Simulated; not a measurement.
MgAu under changes of volume

One of the cells (17.307 Å³/atom); the others are scaled copies at fixed shape and fractional positions:

```
Au Mg
1.0
     3.25900    0.00000    0.00000
     0.00000    3.25900    0.00000
     0.00000    0.00000    3.25900
Au Mg
1 1
Direct
  0.00000 0.00000 0.00000
  0.50000 0.50000 0.50000
```

| Property | Result |
| --- | --- |
| Program | unnamed code |
| Functional | r2SCAN |
| Potentials or basis | all-electron LAPW, scalar-relativistic |
| Cutoff | 206 eV (chosen from the basis error) |
| Basis error allowed | 0.001 eV/atom |
| k mesh | 8 × 8 × 8 |
| Occupations | fermi-dirac, width 0.05 eV |
| Spin | no spin polarisation |

```csv
volume (Å³/atom),energy over the lowest point (meV/atom),pressure (GPa)
16.269,30.72,8.4
16.615,15.59,5.7
16.961,5.81,3.4
17.307,0.80,1.3
17.653,0.00,-0.5
17.999,2.95,-2.1
18.345,?,?
```

Task: What does the run at 18.345 Å³/atom give?

Result: Energy over the lowest point 9.22 meV/atom; pressure -3.6 GPa.

Worked out: A Birch-Murnaghan fit of order 3 (a polynomial in V^(-2/3)) to the other rows has its minimum at 17.55 Å³/atom with B0 = V·E''(V) = 91 GPa and B' = 5.0. It gives 9.22 meV/atom at 18.345 Å³/atom, against the run's 9.22, and -dE/dV = -3.6 GPa, against -3.6.

Energies are extrapolated to zero smearing.

Timing: 7 timed runs behind this (r2SCAN single point; inputs of 2 atoms) needed 8.9 to 11 s of wall time each (median 9 s), on one thread of Arm Neoverse V2. Launch command: `dft run input.yaml --threads 1 --pin off --max-ram 3072MiB --backend cpu --events-out ev --progress --plain --runs-dir out`. The hosts were shared with other jobs. The program was a development build.
